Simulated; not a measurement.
# Structure search for KCl

Theory: DFT PBE, scalar-relativistic, plane waves, PAW. All cells share a 420 eV cutoff and Γ-centred k meshes spaced at most about 0.3 Å⁻¹ (2π included). No spin polarisation.

The zero of energy is the elements' standard structures at the same level (Cl₂ as a molecule); no fitted shifts are applied.

These are static total energies at zero pressure. The comparison covers the computed candidates alone. Kohn–Sham gaps at this level usually fall short of measured ones.

Invented guesses and database cells were relaxed alike, and ends that match in structure were merged. ΔE counts from the first row. Coordination counts Cl atoms around K (those within 1.25 times the shortest such distance or 1.15 times the sum of covalent radii). The ends were matched against large subsets of the Crystallography Open Database and the Materials Project, so a missing match doesn't prove that a structure is unreported.

| # | reached from | type and space group | atoms | Å³/atom | coordination | ΔE (meV/atom) | gap on mesh (eV) | in databases | checks |
| --- | --- | --- | --- | --- | --- | --- | --- | --- | --- |
| 1 | a cell as deposited in COD | rock salt, Fm-3m (No. 225) | 2 | 32.4 | K 6 | 0 | 5.05 | COD | - |
| 2 | a relaxed cell, shaken at random and relaxed again | R3m (No. 160) | 8 | 32.6 | K 6 | 29 | 4.92 | no match | - |
| 3 | a cell as deposited in COD | caesium chloride, Pm-3m (No. 221) | 2 | 28.2 | K 8 | 78 | 4.81 | COD | - |
| 4 | random cell | zinc blende, F-43m (No. 216) | 2 | 44.2 | K 4 | 95 | 4.73 | no match | no imaginary mode on a 2×2×2 q mesh |
| 5 | ordered vacancies on the anion sites of fluorite | P4_2/mmc (No. 131) | 4 | 42.7 | K 4 | 157 | 4.02 | no match | - |

The lowest: Space group Fm-3m (No. 225), cubic, a = 6.378 Å. K is surrounded by 6 Cl at 3.19 Å; Cl has 6 K at 3.19 Å. Its energy over the elements is −1.999 eV/atom. It is a structure that the Crystallography Open Database (COD) lists.

```
K Cl
1.0
     0.00000    3.18918    3.18918
     3.18918    0.00000    3.18918
     3.18918    3.18918    0.00000
K Cl
1 1
Direct
  0.00000 0.00000 0.00000
  0.50000 0.50000 0.50000
```

The second: Space group R3m (No. 160), trigonal, a = 4.412 Å, c = 46.398 Å. K on its first site is surrounded by 6 Cl at 3.20–3.23 Å; around K on its second site lie 6 Cl at 3.20 Å; K on its third site is surrounded by 6 Cl at 3.20 Å; around Cl on its first site lie 6 K at 3.20–3.23 Å; 4 more sites not described. Counting Cl atoms around K, the first and the second both have K 6. Shaken at random and relaxed again, row 4 came back. Shaken at random and relaxed again, row 5 falls into row 2, 128 meV/atom lower, so it is a saddle point or a shallow minimum. Cells without such a test can be saddle points.

```cif
data_structure
_symmetry_space_group_name_H-M 'P 1'
_symmetry_Int_Tables_number 1
_cell_length_a 15.6745
_cell_length_b 15.6745
_cell_length_c 15.6745
_cell_angle_alpha 16.181
_cell_angle_beta 16.181
_cell_angle_gamma 16.181
_cell_volume 260.72
loop_
_atom_site_label
_atom_site_type_symbol
_atom_site_fract_x
_atom_site_fract_y
_atom_site_fract_z
_atom_site_occupancy
K1 K 0.70579 0.70579 0.70579 1
K2 K 0.53816 0.53816 0.53816 1
K3 K 0.62147 0.62147 0.62147 1
K4 K 0.45488 0.45488 0.45488 1
Cl1 Cl 0.99639 0.99639 0.99639 1
Cl2 Cl 0.82980 0.82980 0.82980 1
Cl3 Cl 0.24645 0.24645 0.24645 1
Cl4 Cl 0.08085 0.08085 0.08085 1
```

Some structure types and database cells were kept out of the candidates from the start, so a known form may be missing.
